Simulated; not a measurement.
Input of a run:

The input input.yaml:

```yaml
crystal:
  lattice:
    - [1.4954021916, 0.8633708579, 5.2541103959]
    - [-1.4954021916, 0.8633708579, 5.2541103959]
    - [0.0, -1.7267417157, 5.2541103959]
  atoms:
    - { symbol: Cr, position: [0.0, 0.0, 0.0], spin: 3.0 }
    - { symbol: Na, position: [0.5, 0.5, 0.5] }
    - { symbol: O, position: [0.73280372, 0.73280372, 0.73280372] }
    - { symbol: O, position: [0.26719628, 0.26719628, 0.26719628] }
hamiltonian:
  xc: blyp
  pseudopotentials: { kind: paw }
magnetization:
  spin_polarized: true
kpoints:
  mp_grid: { grid: [10, 10, 10] }
scf:
  occupations: { method: fermi_dirac, width: 0.05 }
output:
  forces: true
  stress: true
  eigenvalues: true
relax:
  f_tol: 0.01
  max_steps: 40
  cell: { stress_tol: 0.05 }
```

Potentials or basis: built-in PAW.

The run is started by

```console
$ dft run input.yaml --threads 2 --pin off --max-ram 5632MiB --backend cpu --events-out ev --progress --plain --runs-dir out
```

Problem. What does it give for the net moment?

Solution. 3.00 μB per cell.

Problem. Estimate the relaxed volume.

Solution. 10.80 Å³/atom.

Problem. Estimate the band gap on the k mesh.

Solution. 1.41 eV, indirect (least direct gap 1.67 eV).

Step by step:
| step | energy change (eV) | largest force (eV/Å) | volume (Å³) |
| --- | --- | --- | --- |
| 1 | 0.0000 | 0.1934 | 40.70 |
| 2 | -0.0412 | 0.0971 | 42.00 |
| 3 | -0.0469 | 0.0105 | 42.95 |
| 4 | -0.0467 | 0.0020 | 43.00 |
| 5 | -0.0468 | 0.0001 | 43.00 |
| 6 | -0.0617 | 0.0020 | 43.00 |
| 7 | -0.0612 | 0.0019 | 43.18 |
| 8 | -0.0611 | 0.0016 | 43.20 |
| 9 | -0.0621 | 0.0015 | 43.20 |

Caveat: the plane-wave basis is chosen anew once the cell has moved, so the energies of steps on either side of that aren't comparable; the pressure holds a Pulay correction of +0.8 GPa for the finite cutoff; a cell with one magnetic atom can't hold antiferromagnetic order, which such compounds often take; the PAW data sets come from PBE, with cores solved anew for the run's functional, which leaves a small shift of forces and pressure. A hybrid or GW would open this gap; BLYP tends to underestimate it.

The BLYP cell relaxation behind this (4 atoms in its input) took 88 s of wall time on 2 threads of Arm Neoverse V1, with a peak memory of 0.48 GiB. The host was shared, so the time is rough. The program was a development build.
